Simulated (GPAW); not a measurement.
Runs of GPAW 26.7.0 on TaS2. The structure is hexagonal, space group P6_3/mmc (No. 194). Conventional cell: a = 3.339 Å, b = 3.339 Å, c = 12.551 Å, α = 90.00°, β = 90.00°, γ = 120.00°. Ta (site symmetry -6m2) has 6 S at 2.47 Å as nearest neighbours. S (site symmetry 3m) has 3 Ta at 2.47 Å as nearest neighbours. The cell is a database's computed one.

```csv
task,level,potentials or basis,spin,cell,band path,band points,spin axis theta (degrees),spin axis phi (degrees),soc after scf,gap on the mesh (eV),pressure (GPa),V0 of scaled cells (Å³/atom),relaxed volume (Å³/atom),B0 (GPa),largest force (eV/Å)
equation of state,LDA,"PAW data sets generated in the run's folder for this functional, pw",off,as given,-,-,-,-,-,-,-,19.34,-,140,-
band structure,optPBE-vdW,"GPAW PAW data sets (gpaw-data 1.2.1), pw","SOC, no magnetisation",as given,"GMKGALHA,LM,KH",80,90,45,second variation,-,-,-,-,-,0.64
relaxation of cell and atoms,revPBE+D3,"the program's PAW data sets (release 1.2.1) made for this functional, pw",off,relaxed,-,-,-,-,-,none,0.0,-,(c),-,-
equation of state,optB88-vdW,"GPAW PAW data sets (gpaw-data 1.2.1), pw",off,as given,-,-,-,-,-,-,-,20.59,-,(b),-
band structure,PW91,"PAW data sets generated in the run's folder for this functional, pw","SOC, no magnetisation",as given,"GMKGALHA,LM,KH",100,0,0,second variation,-,(a),-,-,-,0.27
relaxation of cell and atoms,PW91,"PAW data sets generated in the run's folder for this functional, pw",off,relaxed,-,-,-,-,-,none,0.0,-,22.24,-,0.01
relaxation of cell and atoms,MS2,"GPAW PAW data sets (gpaw-data 1.2.1), pw",off,relaxed,-,-,-,-,-,none,0.0,-,20.55,-,0.01
```

Alike in all rows: k mesh 6 × 6 × 2; cutoff (eV) 600; smearing fermi-dirac 0.05 eV; the mesh is coarse, so values aren't converged.

Task: Estimate the missing entries.

Result: (a) 1.6; (b) 123; (c) 19.09.

Caveats: all runs use coarse meshes; the PAW data sets were made with another functional, which shifts forces and pressure a little (some runs); the real-space grid changes only in steps as the cell moves (some runs); the cell was scaled at fixed shape and fractional positions, which overstates the stiffness of a crystal with free parameters, most of all of layers and chains (some runs); spin-orbit coupling was added after a scalar SCF, so levels and gaps hold it while energy, forces, pressure and moments don't (some runs); this program's spin-orbit splittings come out too wide for heavy elements (some runs); this functional lacks dispersion, which binds the layers, so the pressure and a relaxed spacing across them are unreliable (some runs).

A k mesh can miss the band edges, and rows without SOC leave out spin-orbit coupling on Ta.

A gap of «none» marks a metal or a gap under the smearing width.

Wall time of the runs with 6 atoms in the input: optPBE-vdW band structure, 3.8 min; optB88-vdW equation of state, 4.8 min; LDA equation of state, 5 min; PW91 band structure, 5.4 min; revPBE+D3 cell relaxation, 8.5 min; PW91 cell relaxation, 14 min; MS2 cell relaxation, 40 min. They ran on one thread of Arm Neoverse V1 or Arm Neoverse V2. This isn't a like-for-like benchmark. The hosts were shared with other jobs, which can slow a run.
